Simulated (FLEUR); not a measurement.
# SnS2 (Berndtite-2T) (P-3m1) in FLEUR: further runs

Runs on SnS2 (Berndtite-2T). Level: PBE. Tasks: single point.

All numbers are computed with FLEUR MaX-R8.1 (patched build s14); they aren't measurements. Logs are shortened: lines on timing, memory, paths and dates and some standing lists are left out, and cuts for length are marked.

### Step 1. The structure

The structure is trigonal, space group P-3m1 (No. 164). Conventional cell: a = 3.639 Å, b = 3.639 Å, c = 5.868 Å, α = 90.00°, β = 90.00°, γ = 120.00°. Sn (site symmetry -3m) has 6 S at 2.56 Å as nearest neighbours. S (site symmetry 3m) is surrounded by 3 Sn at 2.56 Å.

### Step 2. Single point, PBE

Input file inp.xml:

```xml
<?xml version="1.0" encoding="UTF-8" standalone="no"?>
<fleurInput fleurInputVersion="0.39">
   <comment>
      SnS2                                                                                                
   </comment>
   <calculationSetup>
      <cutoffs Kmax="4.19" Gmax="13.0" GmaxXC="13.0" numbands="0"/>
      <scfLoop itmax="60" minDistance="0.00001" maxIterBroyd="15" imix="Anderson" alpha="0.05" precondParam="0.0" spinf="2.0"/>
      <coreElectrons ctail="T" frcor="F" kcrel="0" coretail_lmax="0"/>
      <xcFunctional name="pbe" relativisticCorrections="F"/>
      <magnetism jspins="1"/>
      <soc l_soc="F" theta="0.0" phi="0.0" spav="F"/>
      <expertModes spex="0" secvar="F"/>
      <geometryOptimization l_f="T" forcealpha="1.0" forcemix="BFGS" epsdisp="0.0005" epsforce="0.0002"/>
      <ldaU l_linMix="F" mixParam="0.05" spinf="1.0"/>
   </calculationSetup>
   <cell>
      <bzIntegration valenceElectrons="34.0" mode="hist" fermiSmearingEnergy="0.00183747">
         <kPointListSelection listName="default-1"/>
         <!-- k-points included here -->
         <xi:include xmlns:xi="http://www.w3.org/2001/XInclude" href="kpts.xml"> </xi:include>
      </bzIntegration>
      <!-- symmetry operations included here -->
      <xi:include xmlns:xi="http://www.w3.org/2001/XInclude" href="sym.xml"> </xi:include>
      <bulkLattice scale="1.0">
         <bravaisMatrix>
            <row-1>    6.8767133674193994     0.0000000000000000     0.0000000000000000</row-1>
            <row-2>   -3.4383566837096997     5.9554084707829533     0.0000000000000000</row-2>
            <row-3>    0.0000000000000000     0.0000000000000000    11.0889128991528008</row-3>
         </bravaisMatrix>
      </bulkLattice>
   </cell>
   <atomSpecies>
      <species name="Tin (Sn)" element="Sn" atomicNumber="50">
         <mtSphere radius="2.37" gridPoints="811" logIncrement="0.016"/>
         <atomicCutoffs lmax="10" lnonsphr="8"/>
         <electronConfig flipSpins="F">
            <coreConfig>(1s1/2) (2s1/2) (2p1/2) (2p3/2) (3s1/2) (3p1/2) (3p3/2) (3d3/2) (3d5/2)</coreConfig>
            <valenceConfig>(4s1/2) (4p1/2) (4p3/2) (5s1/2) (4d3/2) (4d5/2) (5p1/2) (5p3/2)</valenceConfig>
            <stateOccupation state="(5p1/2)" spinUp="0.333333" spinDown="0.333333"/>
            <stateOccupation state="(5p3/2)" spinUp="0.666667" spinDown="0.666667"/>
         </electronConfig>
         <energyParameters s="5" p="5" d="4" f="4"/>
         <lo type="SCLO" l="0" n="4" eDeriv="0"/>
         <lo type="SCLO" l="1" n="4" eDeriv="0"/>
         <lo type="SCLO" l="1" n="4" eDeriv="1"/>
         <lo type="SCLO" l="2" n="4" eDeriv="2"/>
         <lo type="SCLO" l="3" n="4" eDeriv="2"/>
      </species>
      <species name="Sulfur (S)" element="S" atomicNumber="16">
         <mtSphere radius="1.98" gridPoints="675" logIncrement="0.017"/>
         <atomicCutoffs lmax="8" lnonsphr="6"/>
         <electronConfig flipSpins="F">
            <coreConfig>(1s1/2) (2s1/2) (2p1/2) (2p3/2)</coreConfig>
            <valenceConfig>(3s1/2) (3p1/2) (3p3/2)</valenceConfig>
            <stateOccupation state="(3p1/2)" spinUp="0.666667" spinDown="0.666667"/>
            <stateOccupation state="(3p3/2)" spinUp="1.333333" spinDown="1.333333"/>
         </electronConfig>
         <energyParameters s="3" p="3" d="3" f="4"/>
         <lo type="SCLO" l="0" n="3" eDeriv="2"/>
         <lo type="SCLO" l="1" n="3" eDeriv="2"/>
         <lo type="SCLO" l="2" n="3" eDeriv="2"/>
         <lo type="SCLO" l="3" n="4" eDeriv="2"/>
      </species>
   </atomSpecies>
   <atomGroups>
      <atomGroup species="Tin (Sn)">
         <relPos label="                   1">.0000000000 .0000000000 .0000000000</relPos>
         <force calculate="T" relaxXYZ="TTT"/>
      </atomGroup>
      <atomGroup species="Sulfur (S)">
         <relPos label="                   2">-1.000/3.000 1.000/3.000 -1.000/4.000</relPos>
         <relPos label="                   3">1.000/3.000 -1.000/3.000 1.000/4.000</relPos>
         <force calculate="T" relaxXYZ="TTT"/>
      </atomGroup>
   </atomGroups>
   <output dos="F" band="F" slice="F">
      <checks vchk="F" cdinf="F"/>
      <bandDOS minEnergy="-.5*Htr" maxEnergy="0.5*Htr" sigma="0.015" storeEVData="T"/>
      <vacuumDOS vacdos="F" integ="F" star="F" nstars="0" locx1="0.0" locy1="0.0" locx2="0.0" locy2="0.0" nstm="0" tworkf="0.0"/>
      <unfoldingBand unfoldBand="F" supercellX="1" supercellY="1" supercellZ="1"/>
      <plotting iplot="0" polar="F">
         <plot TwoD="T" vec1="  1.0  0.0  0.0" vec2="  0.0  1.0  0.0" vec3="  0.0  0.0  1.0" zero="  0.0  0.0  0.0" file="plot"/>
      </plotting>
      <chargeDensitySlicing numkpt="0" minEigenval="0.0" maxEigenval="0.0" nnne="0" pallst="F"/>
      <specialOutput eonly="F"/>
      <magneticCircularDichroism mcd="F" energyLo="-10.0" energyUp="0.0"/>
   </output>
  <!-- We include the file relax.xml here to enable relaxations (see documentation) -->
  <xi:include xmlns:xi="http://www.w3.org/2001/XInclude" href="relax.xml"> <xi:fallback/> </xi:include>
</fleurInput>
```

Input file crystal.txt:

```
SnS2
&input cartesian=F /
3.6390000000  0.0000000000  0.0000000000
-1.8195000000  3.1514664444  0.0000000000
0.0000000000  0.0000000000  5.8680000000
1.8897261246
1.0 1.0 1.0

3
50 0.0000000000  0.0000000000  0.0000000000
16 0.6666666667  0.3333333333  0.7500000000
16 0.3333333333  0.6666666667  0.2500000000

&kpt div1=8 div2=8 div3=5 gamma=T /
```

Potentials or basis: all-electron, FLAPW.

Started as:

```sh
> inpgen -f crystal.txt -profile fastHighL
> # inp.xml edited to the form shown
> fleur
```

Standard output:

```text
Welcome to FLEUR        (www.flapw.de)
      MaX-Release 8.1          (www.max-centre.eu)

 ========== k-point set info ==========
 Selected k-point list: default-1
 k-point list type: mesh
 8 x 8 x 5
 Number of k points: 40

 ------------Calculation Setup---------------------------
 Number of OMP-threads    :            1
 Number of basis functions:          680
 Approximate size of matrices (H+S) per k-point:         0.007 GB
 --------------------------------------------------------
 Iteration:     1   Distance:       7.99461125 me/bohr^3
 Iteration:     2   Distance:       7.28633936 me/bohr^3
 Iteration:     3   Distance:       3.43124009 me/bohr^3
 Iteration:     4   Distance:       1.25700893 me/bohr^3
 Iteration:     5   Distance:       1.11105626 me/bohr^3
 Iteration:     6   Distance:       0.30741919 me/bohr^3
 Iteration:     7   Distance:       0.15050597 me/bohr^3
 Iteration:     8   Distance:       0.08890414 me/bohr^3
 Iteration:     9   Distance:       0.01332615 me/bohr^3
 Iteration:    10   Distance:       0.01218446 me/bohr^3
 Iteration:    11   Distance:       0.00160494 me/bohr^3
 Iteration:    12   Distance:       0.00122794 me/bohr^3
 Iteration:    13   Distance:       0.00014735 me/bohr^3
 Iteration:    14   Distance:       0.00004105 me/bohr^3
 Iteration:    15   Distance:       0.00001876 me/bohr^3
 Iteration:    16   Distance:       0.00001736 me/bohr^3
 Iteration:    17   Distance:       0.00000723 me/bohr^3
 Reset of history

 ********************************************************************
 Run finished successfully
 Stop message:
   Structural relaxation: new displacements generated
 ********************************************************************
```

out.xml (last iteration):

```text
<iteration numberForCurrentRun="   18" overallNumber="   18">
         <energyParameters units="Htr">
            <atomicEP atomType="1" spin="1" branch="5s" branchLowest="-4.54" branchHighest="1.05" value="-0.1189925151"/>
            <atomicEP atomType="1" spin="1" branch="5p" branchLowest="-2.91" branchHighest="1.78" value="0.0720892092"/>
            <atomicEP atomType="1" spin="1" branch="4d" branchLowest="-17.01" branchHighest="-0.51" value="-0.5658896973"/>
            <atomicEP atomType="1" spin="1" branch="4f" branchLowest="-9.99" branchHighest="1.94" value="0.4055177372"/>
            <loAtomicEP atomType="1" spin="1" branch="4s" branchLowest="-30.66" branchHighest="-4.54" value="-4.5467166924"/>
            <loAtomicEP atomType="1" spin="1" branch="4p" branchLowest="-25.28" branchHighest="-2.91" value="-2.9241880067"/>
            <loAtomicEP atomType="1" spin="1" branch="4p" branchLowest="-25.28" branchHighest="-2.91" value="-2.9241880067"/>
            <loAtomicEP atomType="1" spin="1" branch="4d" branchLowest="-17.01" branchHighest="-0.51" value="-0.5810581608"/>
            <loAtomicEP atomType="1" spin="1" branch="4f" branchLowest="-9.99" branchHighest="1.94" value="0.4055153875"/>
            <atomicEP atomType="2" spin="1" branch="3s" branchLowest="-7.32" branchHighest="0.69" value="-0.2961347722"/>
            <atomicEP atomType="2" spin="1" branch="3p" branchLowest="-5.29" branchHighest="1.28" value="-0.0079171118"/>
            <atomicEP atomType="2" spin="1" branch="3d" branchLowest="-9.99" branchHighest="1.93" value="0.2363548455"/>
            <atomicEP atomType="2" spin="1" branch="4f" branchLowest="-9.99" branchHighest="4.60" value="0.4056370248"/>
            <loAtomicEP atomType="2" spin="1" branch="3s" branchLowest="-7.32" branchHighest="0.69" value="-0.2961347722"/>
            <loAtomicEP atomType="2" spin="1" branch="3p" branchLowest="-5.29" branchHighest="1.28" value="-0.0083928498"/>
            <loAtomicEP atomType="2" spin="1" branch="3d" branchLowest="-9.99" branchHighest="1.93" value="0.2363508433"/>
            <loAtomicEP atomType="2" spin="1" branch="4f" branchLowest="-9.99" branchHighest="4.60" value="0.4056358136"/>
         </energyParameters>
         <eigenvalues>
            <eigenvaluesAt spin="1" ikpt="1" k_x="0.00000000" k_y="0.00000000" k_z="0.00000000">
                      -4.5467111109       -2.9219865398       -2.9219865398       -2.9217584630       -0.5817722234
                      -0.5817722234       -0.5801279074       -0.5790919725       -0.5790919725       -0.3213429526
                      -0.2444977956       -0.0193499324        0.1645590312        0.1645590312        0.1748320016
                       0.1748320016        0.1887789532        0.2614260225        0.3228241432        0.3885894647
                       0.3885894647        0.5159263345        0.5370155651        0.5370155651        0.5819008839
                       0.5982507326        0.5982507326
            </eigenvaluesAt>
            <eigenvaluesAt spin="1" ikpt="2" k_x="0.00000000" k_y="0.00000000" k_z="0.20000000">
                      -4.5467110883       -2.9219863561       -2.9219863561       -2.9217579915       -0.5817679658
                      -0.5817679658       -0.5801138798       -0.5790897332       -0.5790897332       -0.3193631500
                      -0.2491564711       -0.0077666179        0.1621019146        0.1631684504        0.1631684504
                       0.1768648364        0.1768648364        0.2804182338        0.3239894883        0.3851221978
                       0.3851221978        0.5168066883        0.5285736147        0.5285736147        0.5619614963
[... 14 lines left out ...]
                       0.1826317944        0.1883317581        0.2900786393        0.3484889136        0.3803878122
                       0.4000755034        0.4946784303        0.5247689451        0.5431490941        0.5545077799
                       0.5779180586        0.5878269358
            </eigenvaluesAt>
         </eigenvalues>
         <bandgap value="1.4650054253" units="eV"/>
         <sumValenceSingleParticleEnergies value="-32.3446141444" units="Htr"/>
         <FermiEnergy value="0.1887789532" units="Htr"/>
         <valenceDensity>
            <mtCharges spin="1">
               <mtCharge atomType="1" total="19.5125536" s="2.8088354" p="6.7093271" d="9.9515072" f="0.0366953"/>
               <mtCharge atomType="2" total="3.8249099" s="1.3879465" p="2.4034056" d="0.0313326" f="0.0018471"/>
            </mtCharges>
            <spinDependentCharge spin="1" total="34.0000000" interstitial="6.8376266" mtSpheres="27.1623734"/>
            <totalCharge value="34.0000000000"/>
         </valenceDensity>
         <coreStates atomType="     1" atomicNumber=" 50" spin="1" kinEnergy="   6224.1191140878" eigValSum="  -3699.7661117231" lostElectrons=" 0.000000">
            <state n="1" l="0" j="0.5" energy="-1065.1992468003" weight="1.0000000000"/>
            <state n="2" l="0" j="0.5" energy="-160.4442201313" weight="1.0000000000"/>
            <state n="2" l="1" j="0.5" energy="-149.8403581027" weight="1.0000000000"/>
            <state n="2" l="1" j="1.5" energy="-141.3640879646" weight="2.0000000000"/>
            <state n="3" l="0" j="0.5" energy="-30.6625005378" weight="1.0000000000"/>
            <state n="3" l="1" j="0.5" energy="-26.3558210081" weight="1.0000000000"/>
            <state n="3" l="1" j="1.5" energy="-24.8079915659" weight="2.0000000000"/>
            <state n="3" l="2" j="1.5" energy="-17.1990426138" weight="2.0000000000"/>
            <state n="3" l="2" j="2.5" energy="-16.8795549975" weight="3.0000000000"/>
         </coreStates>
         <coreStates atomType="     2" atomicNumber=" 16" spin="1" kinEnergy="    387.5824644482" eigValSum="   -222.3142968895" lostElectrons=" 0.000303">
            <state n="1" l="0" j="0.5" energy="-87.9472690739" weight="1.0000000000"/>
            <state n="2" l="0" j="0.5" energy="-7.3244833310" weight="1.0000000000"/>
            <state n="2" l="1" j="0.5" energy="-5.3260387963" weight="1.0000000000"/>
            <state n="2" l="1" j="1.5" energy="-5.2796786218" weight="2.0000000000"/>
         </coreStates>
         <allElectronCharges>
            <spinDependentCharge spin="1" total="82.0000000" interstitial="6.8382310" mtSpheres="75.1617690"/>
            <totalCharge value="81.9999999943"/>
         </allElectronCharges>
         <totalEnergy                                    value="    -6977.5206846915" units="Htr">
            <sumOfEigenvalues                            value="    -4176.7393196465">
               <coreElectrons value="-4144.3947055021"/>
               <valenceElectrons value="-32.3446141444"/>
            </sumOfEigenvalues>
            <densityCoulombPotentialIntegral value="-11201.9874271904"/>
            <densityEffectivePotentialIntegral value="-11484.1728032920"/>
            <chargeDenXCDenIntegral value="-216.7189471209"/>
            <FockExchangeEnergyValence value="0.0000000000"/>
            <FockExchangeEnergyCore value="0.0000000000"/>
            <atomTypeDependentContributions atomType="1">
               <electronNucleiInteractionDifferentMTs value="7480.0136124367"/>
               <MadelungTerm value="-28.2042056667"/>
            </atomTypeDependentContributions>
            <atomTypeDependentContributions atomType="2">
               <electronNucleiInteractionDifferentMTs value="939.6028150778"/>
               <MadelungTerm value="-19.4208744397"/>
            </atomTypeDependentContributions>
            <tkbTimesEntropy value="0.0000000000"/>
            <freeEnergy value="-6977.5206846915"/>
            <extrapolationTo0K value="-6977.5206846915"/>
         </totalEnergy>
         <totalForcesOnRepresentativeAtoms units="Htr/bohr">
            <forceTotal atomType="1" x="0.000000" y="0.000000" z="0.000000" F_x="0.00000000" F_y="0.00000000" F_z="0.00000000"/>
            <forceTotal atomType="2" x="-3.438357" y="1.985136" z="-2.772228" F_x="0.00000000" F_y="0.00000000" F_z="-0.00481142"/>
         </totalForcesOnRepresentativeAtoms>
      </iteration>
```

Wall time 90 s (1 thread of Intel Xeon 6975P-C (Granite Rapids), shared host); peak memory 0.07 GiB.

What came out:

* Free energy: -189868.0104 eV
* Largest force: 0.247 eV/Å
* Band gap on the k mesh: 1.46 eV, indirect (least direct gap 1.95 eV)
* Valence electrons inside the program's atomic spheres: Sn 19.51; S 3.82 (radii Sn 2.37, S 1.98 bohr)

Forces on the atoms (eV/Å):
```
Sn   0.000  0.000  0.000
S    0.000  0.000 -0.247
S    0.000  0.000  0.247
```

Core levels (eV from the Fermi level):
| atom | levels |
| --- | --- |
| 1 Sn | 1s1/2 -28990.7, 2s1/2 -4371.0, 2p1/2 -4082.5, 2p3/2 -3851.8, 3s1/2 -839.5, 3p1/2 -722.3, 3p3/2 -680.2, 3d3/2 -473.1, 3d5/2 -464.5 |
| 2 S | 1s1/2 -2398.3, 2s1/2 -204.4, 2p1/2 -150.1, 2p3/2 -148.8 |
| 3 S | 1s1/2 -2398.3, 2s1/2 -204.4, 2p1/2 -150.1, 2p3/2 -148.8 |

Caveat: spin-orbit coupling is left out, which moves the levels of the heavy elements; an odd mesh through Γ misses points on the zone boundary, where band edges often lie.

### Step 3. Single point, PBE (atoms moved at random, drawn with an rms of 0.05 Å)

inp.xml: that of step 2 with these lines changed.

```diff
@@ -34,3 +34,3 @@
       <species name="Tin (Sn)" element="Sn" atomicNumber="50">
-         <mtSphere radius="2.37" gridPoints="811" logIncrement="0.016"/>
+         <mtSphere radius="2.37" gridPoints="787" logIncrement="0.016"/>
          <atomicCutoffs lmax="10" lnonsphr="8"/>
@@ -50,3 +50,3 @@
       <species name="Sulfur (S)" element="S" atomicNumber="16">
-         <mtSphere radius="1.98" gridPoints="675" logIncrement="0.017"/>
+         <mtSphere radius="1.98" gridPoints="659" logIncrement="0.018"/>
          <atomicCutoffs lmax="8" lnonsphr="6"/>
@@ -67,3 +67,3 @@
       <atomGroup species="Tin (Sn)">
-         <relPos label="                   1">.0000000000 .0000000000 .0000000000</relPos>
+         <relPos label="                   1">-.0098440000 -.0114760000 .0045100000</relPos>
          <force calculate="T" relaxXYZ="TTT"/>
@@ -71,4 +71,7 @@
       <atomGroup species="Sulfur (S)">
-         <relPos label="                   2">-1.000/3.000 1.000/3.000 -1.000/4.000</relPos>
-         <relPos label="                   3">1.000/3.000 -1.000/3.000 1.000/4.000</relPos>
+         <relPos label="                   2">-.3396850000 .3325520000 -.2510260000</relPos>
+         <force calculate="T" relaxXYZ="TTT"/>
+      </atomGroup>
+      <atomGroup species="Sulfur (S)">
+         <relPos label="                   3">.3361340000 -.3322550000 .2445990000</relPos>
          <force calculate="T" relaxXYZ="TTT"/>
```

Input file crystal.txt:

```
SnS2
&input cartesian=F /
3.6390000000  0.0000000000  0.0000000000
-1.8195000000  3.1514664444  0.0000000000
0.0000000000  0.0000000000  5.8680000000
1.8897261246
1.0 1.0 1.0

3
50 -0.0098440000  -0.0114760000  0.0045100000
16 0.6603150000  0.3325520000  0.7489740000
16 0.3361340000  0.6677450000  0.2445990000

&kpt div1=8 div2=8 div3=5 gamma=T /
```

Potentials or basis: all-electron, FLAPW.

Started as:

```sh
> inpgen -f crystal.txt -profile fastHighL
> # inp.xml edited to the form shown
> fleur
```

Run time: 13 min. Hardware: 1 thread of Intel Xeon 6975P-C (Granite Rapids), shared host; peak memory 0.25 GiB.

It converged, with:

```
Free energy                                           : -189867.9764 eV
Largest force                                         : 0.886 eV/Å
Band gap on the k mesh                                : 1.46 eV, indirect (least direct gap 1.95 eV)
Valence electrons inside the program's atomic spheres : Sn 19.52; S 3.82, 3.84 (radii Sn 2.37, S 1.98 bohr)
```

Forces in eV/Å, atoms in the order of the input:
```
Sn   0.094  0.271 -0.838
S    0.046 -0.104 -0.001
S   -0.140 -0.168  0.839
```

Levels at points of the mesh, in eV from the valence-band top:
| k point | band 13 | band 14 | band 15 | band 16 | band 17 | band 18 | band 19 | band 20 | band 21 | band 22 |
| --- | --- | --- | --- | --- | --- | --- | --- | --- | --- | --- |
| (0.00, 0.00, 0.00) | -0.89 | -0.74 | -0.35 | -0.27 | 0.00 | 1.97 | 3.62 | 5.34 | 5.46 | 8.90 |
| (0.00, 0.50, 0.00) | -4.45 | -2.75 | -2.66 | -1.03 | -0.31 | 1.70 | 4.44 | 5.99 | 6.18 | 7.68 |
| (0.50, 0.00, 0.00) | -4.43 | -2.79 | -2.64 | -0.96 | -0.30 | 1.70 | 4.47 | 5.90 | 6.19 | 7.78 |
| (0.50, 0.50, 0.00) | -4.44 | -2.73 | -2.66 | -1.06 | -0.32 | 1.71 | 4.46 | 5.99 | 6.20 | 7.64 |

Core levels (eV from the Fermi level):
| atom | levels |
| --- | --- |
| 1 Sn | 1s1/2 -28990.7, 2s1/2 -4371.1, 2p1/2 -4082.5, 2p3/2 -3851.9, 3s1/2 -839.5, 3p1/2 -722.3, 3p3/2 -680.2, 3d3/2 -473.2, 3d5/2 -464.5 |
| 2 S | 1s1/2 -2398.2, 2s1/2 -204.3, 2p1/2 -150.0, 2p3/2 -148.7 |
| 3 S | 1s1/2 -2398.4, 2s1/2 -204.6, 2p1/2 -150.2, 2p3/2 -148.9 |

Caveat: spin-orbit coupling is left out, which moves the levels of the heavy elements; an odd mesh through Γ misses points on the zone boundary, where band edges often lie.
